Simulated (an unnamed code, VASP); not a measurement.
LuH2 in VASP and in the unnamed code

```
Lu H
1.0
     0.00000    2.51650    2.51650
     2.51650    0.00000    2.51650
     2.51650    2.51650    0.00000
Lu H
1 2
Direct
  0.00000 0.00000 0.00000
  0.25000 0.25000 0.25000
  0.75000 0.75000 0.75000
```

Alike in both runs: task single point; functional PBE; k mesh 9 × 9 × 9; occupations fermi-dirac, width 0.01 eV; no spin polarisation.

```csv
,VASP,unnamed code
version,VASP 6.6.1,unnamed code
potentials or method,"VASP PAW PBE potentials, release 64 (Lu, H), cutoff 520 eV","all-electron LAPW, scalar-relativistic"
```

The unnamed code gave:

| Item | Value |
| --- | --- |
| pressure (GPa) | -0.7 |

Task: Estimate VASP's values.

Result: Pressure (GPa): -0.5.

The unnamed code ran all-electron here, so the differences hold the error of VASP's frozen core and of both bases.

Spin-orbit coupling is left out, which matters for the levels of Lu.
